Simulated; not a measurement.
The system is Co.

```
Co
1.0
     2.47200    0.00000    0.00000
    -1.23600    2.14081    0.00000
     0.00000    0.00000    4.02114
Co
2
Direct
  0.66667 0.33333 0.75000
  0.33333 0.66667 0.25000
```

Base run:

| Property | Result |
| --- | --- |
| Program | unnamed code |
| Functional | r2SCAN |
| Potentials or basis | all-electron LAPW, scalar-relativistic |
| Cutoff | 315 eV (chosen from the basis error) |
| Basis error allowed | 0.001 eV/atom |
| k mesh | 12 × 12 × 7 |
| Occupations | fermi-dirac, width 0.05 eV |
| Spin | collinear spin, ferromagnetic start |
| Starting moments | [2.0, 2.0] μB |

Its results: pressure 0.3 GPa; net moment 3.56 μB per cell; site moments Co +1.87 μB.

Question: The run is repeated on the same cell with these changes: functional from r2SCAN to PBEsol. What comes out?

Answer: Pressure -5.8 GPa; net moment 3.20 μB per cell; site moments Co +1.65 μB.

Timing: of two timed runs behind this (inputs of 2 atoms), the shorter needed 18 s of wall time and the longer 32 s, on 2 threads of Intel Xeon 6975P-C (Granite Rapids). The hosts were shared, and the program was a development build.
